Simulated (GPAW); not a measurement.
# CdTe (F-43m) in GPAW: further runs, part 3 of 3

GPAW 26.7.0.

### Step 5. One-shot levels on a semilocal density, r2SCAN

Input file run.py:

```python
import numpy as np
from ase.dft.bandgap import bandgap
from ase.io import read, write
from ase.units import Ha
from gpaw import GPAW, PW
from gpaw.hybrids.energy import non_self_consistent_energy
from gpaw.new.pw.nschse import non_self_consistent_matrix_elements

atoms = read('CdTe.cif')

calc = GPAW(mode=PW(500),
            xc='MGGA_X_R2SCAN+MGGA_C_R2SCAN',
            kpts={'size': (5, 5, 5), 'gamma': True},
            occupations={'name': 'fermi-dirac', 'width': 0.001},
            nbands=18,
            convergence={'density': 1e-06, 'bands': 16},
            maxiter=150,
            txt='gpaw.txt')
atoms.calc = calc
energy = atoms.get_potential_energy()
calc.write('gs.gpw')
write('result.traj', atoms)
print(f'Energy: {energy:.6f} eV')
print('Fermi level:', round(calc.get_fermi_level(), 4), 'eV')
print(f'Gap: {bandgap(calc)[0]:.4f} eV, direct: {bandgap(calc, direct=True)[0]:.4f} eV')

calc.write('wfs.gpw', mode='all')
eps = calc.eigenvalues()
free = calc.get_potential_energy(force_consistent=True)
semilocal_x = free + calc.get_xc_difference('MGGA_X_R2SCAN')  # without correlation
exact_x = non_self_consistent_energy(calc, 'EXX').sum()
h_x = non_self_consistent_matrix_elements(GPAW('wfs.gpw').dft, 'MGGA_X_R2SCAN')
h_exx = non_self_consistent_matrix_elements(GPAW('wfs.gpw').dft, 'EXX')
shift = np.einsum('sknn->skn', h_exx - h_x).real * Ha
np.savetxt('shift.dat', shift[..., :16].reshape((-1, 16)), fmt='%.4f')
occupied = eps < calc.get_fermi_level()
for name, a in {'r2SCAN0': 0.25, 'r2SCANh': 0.1, 'r2SCAN50': 0.5, 'r2SCAN-EpsX': 0.128}.items():
    levels = (eps + a * shift)[..., :16]
    gap = levels[~occupied[..., :16]].min() - levels[occupied[..., :16]].max()
    print(f'{name}: share {a}, energy {free + a * (exact_x - semilocal_x):.6f} eV, gap {gap:.4f} eV')
```

Input file CdTe.cif:

```cif
data_CdTe
_cell_length_a 4.53255447
_cell_length_b 4.53255447
_cell_length_c 4.53255447
_cell_angle_alpha 60.00000000
_cell_angle_beta 60.00000000
_cell_angle_gamma 60.00000000
_space_group_name_H-M_alt 'P1'
_space_group_name_Hall 'P 1'
_space_group_IT_number 1
loop_
_space_group_symop_operation_xyz
'x,y,z'
loop_
_atom_site_label
_atom_site_type_symbol
_atom_site_symmetry_multiplicity
_atom_site_Wyckoff_symbol
_atom_site_fract_x
_atom_site_fract_y
_atom_site_fract_z
_atom_site_occupancy
Te1 Te 1 a 0.7500000000 0.7500000000 0.7500000000 1
Cd1 Cd 1 a 0.0000000000 0.0000000000 0.0000000000 1
```

Potentials or basis: GPAW PAW data sets (gpaw-data 1.2.1), pw.

Started as:

```console
$ OMP_NUM_THREADS=1 python run.py
```

gpaw.txt:

```text
__  _  _
 | _ |_)|_||  |
 |__||  | ||/\| - 26.7.0

Input parameters:
  mode=PW(ecut=500.0),
  convergence={'density': 1e-06, 'bands': 16},
  kpts=MonkhorstPack(size=(5, 5, 5), gamma=True),
  maxiter=150,
  nbands=18,
  occupations=Occupations(name='fermi-dirac', width=0.001),
  xc=XC(name='MGGA_X_R2SCAN+MGGA_C_R2SCAN')

Diagonalizing LCAO Hamiltonian
Converting LCAO to pw mode

                           Te

       Cd

Atoms  # Å, Bohr magnetons
|   | symbol |        x |        y |        z |    initial magnetic moments |
|---|--------|----------|----------|----------|-----------------------------|
| 0 |     Te | 6.798832 | 3.925307 | 2.775611 | ( 0.0000,  0.0000,  0.0000) |
| 1 |     Cd | 0.000000 | 0.000000 | 0.000000 | ( 0.0000,  0.0000,  0.0000) |

Unit cell  # Å
| periodic |        x |        y |        z |  lengths |    angles |
|----------|----------|----------|----------|----------|-----------|
|      yes | 4.532554 | 0.000000 | 0.000000 | 4.532554 | 60.000000 |
|      yes | 2.266277 | 3.925307 | 0.000000 | 4.532554 | 60.000000 |
|      yes | 2.266277 | 1.308436 | 3.700815 | 4.532554 | 60.000000 |

Number of symmetries: 24
Symmetry operations  # r_c * U_cc + t_c -> r_c
|    | kind |            matrix            |
|----|------|------------------------------|
|  0 |  E   |  1, 0, 0,  0, 1, 0,  0, 0, 1 |
|  1 |  σ   |  1, 0, 0,  0, 0, 1,  0, 1, 0 |
|  2 |  σ   |  1, 0,-1,  0, 1,-1,  0, 0,-1 |
|  3 |  C3  |  1, 0,-1,  0, 0,-1,  0, 1,-1 |
|  4 |  C3  |  1,-1, 0,  0,-1, 1,  0,-1, 0 |
[... 123 lines left out ...]
  Trust region scale: 1.0
  Backstep threshold: 4.0
  History deletion threshold: 6.0
  Fourier metric: weight=20.0, sigma=0.015

occupation numbers:
  Fermi-Dirac:
    width: 0.0010  # eV

poisson solver:
  ecut: 4000.0  # eV

xc functional:
  name: MGGA_X_R2SCAN+MGGA_C_R2SCAN with 2 nearest neighbor stencil

convergence criteria:
- Maximum integral of absolute [dens]ity change: 1e-06 electrons / valence electron
- Maximum [total energy] change in last 3 cyles: 0.0005 eV / valence electron
- Maximum integral of absolute [eigenst]ate change: 4e-08 eV^2 / valence electron
maximum number of iterations: 150

SCF iterations
|iter     | |      energy | eigst |  dens |
|---------|-|-------------|-------|-------|
|iter:   1| |  -36.185488 | +2.20 |       |
|iter:   2| |  -34.369099 | +0.29 | -1.31 |
|iter:   3| |  -34.450293 | -0.91 | -1.27 |
|iter:   4| |  -34.329881 | -1.35 | -1.26 |
|iter:   5| |  -34.316331 | -2.39 | -1.60 |
|iter:   6| |  -34.318134 | -3.40 | -2.31 |
|iter:   7| |  -34.318092c| -4.64 | -2.87 |
|iter:   8| |  -34.318097c| -5.86 | -3.69 |
|iter:   9| |  -34.318097c| -6.73 | -4.25 |
|iter:  10| |  -34.318097c| -7.39 | -4.61 |
|iter:  11| |  -34.318097c| -7.82c| -5.58 |
|iter:  12| |  -34.318097c| -8.33c| -6.02c|

Converged in 12 steps
Energy contributions relative to reference atoms: (reference = -336963.801770)

Energy contributions:
  Kinetic:          25.677070
  Coulomb:         -22.634841
  Zero:              0.003340
  External:          0.000000
  Xc:              -37.363667
  Entropy:          -0.000000
  Spinorbit:         0.000000
  ----------------------------
  Free energy:     -34.318097
  Extrapolated:    -34.318097

dipole moment: (-23.207832, -13.399048, -9.474558)  # |e|*Ang

Fermi level: 4.341
Eigenvalues  # (at kpt = [0.000, 0.000, 0.000])
| band index |      eig [eV] | occ [0-2] |
|------------|---------------|-----------|
|          0 |        -7.871 |     2.000 |
|          1 |        -4.802 |     2.000 |
|          2 |        -4.802 |     2.000 |
|          3 |        -4.802 |     2.000 |
|          4 |        -4.481 |     2.000 |
|          5 |        -4.481 |     2.000 |
[... 10 lines left out ...]
|         16 |        14.512 |     0.000 |
|         17 |        14.512 |     0.000 |

Gap: 1.369 eV
Transition (v -> c):
  (s=0, k=0, n=8, [0.00, 0.00, 0.00]) -> (s=0, k=0, n=9, [0.00, 0.00, 0.00])
No difference between direct/indirect transitions
# Writing to gs.gpw (mode='')

# Writing to wfs.gpw (mode='all')
```

shift.dat:

```text
-7.0539 -8.5878 -8.5878 -8.5878 -8.6552 -8.6552 -2.9740 -2.9740 -2.9740 1.9035 2.5045 2.5045 2.5044 3.0383 3.2401 3.2401
-7.0346 -8.6043 -8.6043 -8.4699 -8.6319 -8.6619 -3.5346 -3.2459 -3.2459 2.4661 2.0539 2.8677 2.8677 2.5167 3.3427 3.3916
-7.0372 -8.5957 -8.5957 -8.4960 -8.6567 -8.6567 -3.6032 -3.0755 -3.0755 2.1470 2.5184 2.6438 2.6437 2.9052 2.9052 2.8775
-7.1011 -8.6343 -8.6122 -8.6452 -8.6620 -8.1617 -4.4348 -3.8733 -3.5811 2.8379 2.3449 2.4696 3.0612 3.3898 3.2673 3.3991
-7.0448 -8.6058 -8.6080 -8.5866 -8.6552 -8.4236 -4.1148 -3.5247 -3.1489 2.5578 2.3795 2.5556 2.8245 2.7169 3.2641 3.3353
-7.0867 -8.6107 -8.6184 -8.6567 -8.6629 -8.2261 -4.5204 -3.6944 -3.3562 2.3864 2.5198 2.8641 2.9353 3.1294 3.1974 3.0366
-7.1129 -8.6136 -8.6412 -8.6355 -8.6678 -8.1326 -4.5097 -3.8952 -3.5790 2.0676 2.5114 3.1417 3.3764 3.1547 3.3779 3.7114
-7.0897 -8.6407 -8.6407 -8.5789 -8.6713 -8.1811 -4.4909 -3.6061 -3.6061 1.9526 2.1854 3.1487 3.5106 3.5106 3.6039 3.4232
-7.0592 -8.6062 -8.6181 -8.6150 -8.6670 -8.3100 -4.3183 -3.4532 -3.4107 2.3142 2.5476 2.4660 2.9480 3.1934 3.1416 3.5200
-7.0607 -8.6050 -8.6050 -8.6638 -8.6638 -8.3113 -4.5350 -3.2355 -3.2355 2.1429 2.6120 2.6120 2.7612 3.0119 3.2749 3.2749
```

Hardware: 1 thread of Arm Neoverse V1, shared host.

What came out:

```
Free energy            : -34.3181 eV
Band gap on the k mesh : 1.37 eV, direct
```

Levels at points of the mesh, in eV from the valence-band top:
```tsv
k point	band 5	band 6	band 7	band 8	band 9	band 10	band 11	band 12	band 13	band 14
(0.00, 0.00, 0.00)	-8.34	-8.34	0.00	0.00	0.00	1.37	4.99	4.99	4.99	7.99
```

Band gaps from one-shot exact exchange on these states (eV): r2scan0 2.59, r2scanh 1.86, r2scan50 3.81, r2scan_epsx 1.99

Caveat: energy and the plain gap are those of the semilocal run; the hybrids' values are one shot on its orbitals and mesh; the PAW data sets were made with another functional, which shifts forces and pressure a little; spin-orbit coupling is left out, which moves the levels of the heavy elements.

### Step 6. Equation of state, PBE

Input file run.py:

```python
from ase.eos import EquationOfState
from ase.io import Trajectory, read
from ase.units import GPa
from gpaw import GPAW

atoms = read('CdTe.cif')

traj = Trajectory('eos.traj', 'w')
volumes, energies = [], []
for x in [0.94, 0.96, 0.98, 1.0, 1.02, 1.04, 1.06]:
    a = atoms.copy()
    a.set_cell(atoms.cell * x**(1 / 3), scale_atoms=True)
    calc = GPAW(mode='fd',
                h=0.16,
                xc='PBE',
                kpts={'size': (6, 6, 6), 'gamma': True},
                occupations={'name': 'fermi-dirac', 'width': 0.05},
                nbands=18,
                convergence={'density': 1e-05, 'energy': 1e-05},
                maxiter=150,
                txt=f'eos-{x:.2f}.txt')
    a.calc = calc
    energies.append(a.get_potential_energy(force_consistent=True))
    volumes.append(a.get_volume())
    calc.write(f'eos-{x:.2f}.gpw')
    traj.write(a)
    print(f'{x:.2f} {volumes[-1]:10.4f} A^3 {energies[-1]:14.6f} eV', flush=True)

v0, e0, B = EquationOfState(volumes, energies, eos='birchmurnaghan').fit()
print(f'V0 = {v0:.4f} A^3, E0 = {e0:.6f} eV, B0 = {B / GPa:.2f} GPa')
```

CdTe.cif is that of step 5.

Potentials or basis: GPAW PAW data sets (gpaw-data 1.2.1), fd.

Started as:

```console
$ OMP_NUM_THREADS=1 python run.py
```

The log of the run:

```text
__  _  _
 | _ |_)|_||  |
 |__||  | ||/\| - 26.7.0

Input parameters:
  mode=FD(),
  convergence={'density': 1e-05, 'energy': 1e-05},
  h=0.16,
  kpts=MonkhorstPack(size=(6, 6, 6), gamma=True),
  maxiter=150,
  nbands=18,
  occupations=Occupations(name='fermi-dirac', width=0.05),
  xc=XC(name='PBE')

Diagonalizing LCAO Hamiltonian
Converting LCAO to fd mode

                          Te

       Cd

Atoms  # Å, Bohr magnetons
|   | symbol |        x |        y |        z |    initial magnetic moments |
|---|--------|----------|----------|----------|-----------------------------|
| 0 |     Te | 6.660041 | 3.845177 | 2.718950 | ( 0.0000,  0.0000,  0.0000) |
| 1 |     Cd | 0.000000 | 0.000000 | 0.000000 | ( 0.0000,  0.0000,  0.0000) |

Unit cell  # Å
| periodic |        x |        y |        z |  lengths |    angles |
[... 164 lines left out ...]
maximum number of iterations: 150

SCF iterations
|iter     | |      energy | eigst |  dens |
|---------|-|-------------|-------|-------|
|iter:   1| |   -5.091020 | +0.36 |       |
|iter:   2| |   -5.061467 | -1.25 | -1.26 |
|iter:   3| |   -4.892167 | -1.24 | -1.30 |
|iter:   4| |   -4.892806 | -2.57 | -1.81 |
|iter:   5| |   -4.893101 | -3.26 | -2.21 |
|iter:   6| |   -4.893141 | -4.29 | -3.11 |
|iter:   7| |   -4.893151c| -5.08 | -3.48 |
|iter:   8| |   -4.893151c| -5.82 | -4.32 |
|iter:   9| |   -4.893151c| -6.66 | -5.04c|
|iter:  10| |   -4.893151c| -7.37 | -5.28c|
|iter:  11| |   -4.893151c| -7.63c| -5.50c|

Converged in 11 steps
Energy contributions relative to reference atoms: (reference = -336963.801770)

Energy contributions:
  Kinetic:          27.794106
  Coulomb:         -24.682516
  Zero:              0.289145
  External:          0.000000
  Xc:               -8.293886
  Entropy:          -0.000000
  Spinorbit:         0.000000
  ----------------------------
  Free energy:      -4.893151
  Extrapolated:     -4.893151

dipole moment: (-22.584714, -13.039290, -9.220171)  # |e|*Ang

Fermi level: 5.353
Eigenvalues  # (at kpt = [0.000, 0.000, 0.000])
| band index |      eig [eV] | occ [0-2] |
|------------|---------------|-----------|
|          0 |        -6.961 |     2.000 |
|          1 |        -3.828 |     2.000 |
|          2 |        -3.828 |     2.000 |
|          3 |        -3.827 |     2.000 |
|          4 |        -3.488 |     2.000 |
|          5 |        -3.488 |     2.000 |
[... 10 lines left out ...]
|         16 |        14.886 |     0.000 |
|         17 |        14.904 |     0.000 |

Gap: 1.062 eV
Transition (v -> c):
  (s=0, k=0, n=8, [0.00, 0.00, 0.00]) -> (s=0, k=0, n=9, [0.00, 0.00, 0.00])
No difference between direct/indirect transitions
# Writing to eos-0.94.gpw (mode='')
```

stdout:

```text
0.94    61.8931 A^3      -4.893151 eV
0.96    63.2099 A^3      -4.950655 eV
0.98    64.5268 A^3      -4.997656 eV
1.00    65.8437 A^3      -5.035347 eV
1.02    67.1606 A^3      -5.064615 eV
1.04    68.4774 A^3      -5.086166 eV
1.06    69.7943 A^3      -5.100700 eV
<dir> UserWarning: The minimum volume of your fit is not in your volumes.  You may not have a minimum in your dataset!
  warnings.warn(
V0 = 72.3889 A^3, E0 = -5.111508 eV, B0 = 34.87 GPa
```

Hardware: 1 thread of Arm Neoverse V1, shared host.

Results:

```yaml
Equilibrium_volume: "36.19 Å³/atom (rough: see the caveat)"
Bulk_modulus: 35 GPa (rough)
```

Energy against volume, from the lowest point:
```
volume (Å³/atom)  energy (meV/atom)
          30.947             103.77
          31.605              75.02
          32.263              51.52
          32.922              32.68
          33.580              18.04
          34.239               7.27
          34.897               0.00
```

Caveat: the minimum lies near or beyond the end of the volumes run.

### Step 7. Overview

| task | level | potentials or basis | k mesh | cutoff (eV) | smearing | response ecut | response k mesh | response bands | kernels | coarser k mesh | grid spacing | gap on the mesh (eV) |
| --- | --- | --- | --- | --- | --- | --- | --- | --- | --- | --- | --- | --- |
| dielectric tensor | PBE | GPAW PAW data sets (gpaw-data 1.2.1), pw | 6 × 6 × 6 | 450 | fermi-dirac 0.001 eV | 80 eV | 18 × 18 × 18 | 25 | ["RPA", "LR0.1", "LR0.3"] | 13 × 13 × 13 | - | 0.87 |
| dielectric tensor | PBE | GPAW PAW data sets (gpaw-data 1.2.1), pw | 6 × 6 × 6 | 500 | fermi-dirac 0.001 eV | 80 eV | 18 × 18 × 18 | 25 | ["RPA", "LR0.1", "Bootstrap"] | 13 × 13 × 13 | - | 0.87 |
| one-shot levels on a semilocal density | r2SCAN | GPAW PAW data sets (gpaw-data 1.2.1), pw | 5 × 5 × 5 | 500 | fermi-dirac 0.001 eV | - | - | - | - | - | - | 1.37 |
| equation of state | PBE | GPAW PAW data sets (gpaw-data 1.2.1), fd | 6 × 6 × 6 | - | fermi-dirac 0.05 eV | - | - | - | - | - | 0.16 Å | - |

Alike in all rows: no spin polarisation; cell as given.

Caveats: spin-orbit coupling is left out, which moves the levels of the heavy elements (some runs); the long-wavelength limit can be off by several per cent where d states take part (some runs); energy and the plain gap are those of the semilocal run (some runs); the hybrids' values are one shot on its orbitals and mesh (some runs); the PAW data sets were made with another functional, which shifts forces and pressure a little (some runs); the minimum lies near or beyond the end of the volumes run (some runs).

Absolute energies hang on the potentials; compare differences alone.

### Step 8. Comparison with measurements

Step 2. Measured gap of CdTe: 1.607 eV (0 K; a printed reference work, data compilation). This calculation gives 0.87 eV (-0.74 eV). Spin-orbit coupling on Cd, Te is left out. The value is that of PBE on a finite k mesh, which can miss the band edges, without temperature or zero-point motion. Semilocal functionals fall short of measured gaps as a rule.

Step 4. A measured gap of CdTe is 1.607 eV (0 K; a printed reference work, data compilation); the calculated 0.87 eV misses it by -0.74 eV. Spin-orbit coupling on Cd, Te is left out. The value is that of PBE on a finite k mesh, which can miss the band edges, without temperature or zero-point motion. Semilocal functionals fall short of measured gaps as a rule.

Step 5. A measured gap of CdTe is 1.607 eV (0 K; a printed reference work, data compilation); the calculated 1.37 eV misses it by -0.24 eV. Spin-orbit coupling on Cd, Te is left out. The value is that of r2SCAN, without temperature or zero-point motion.
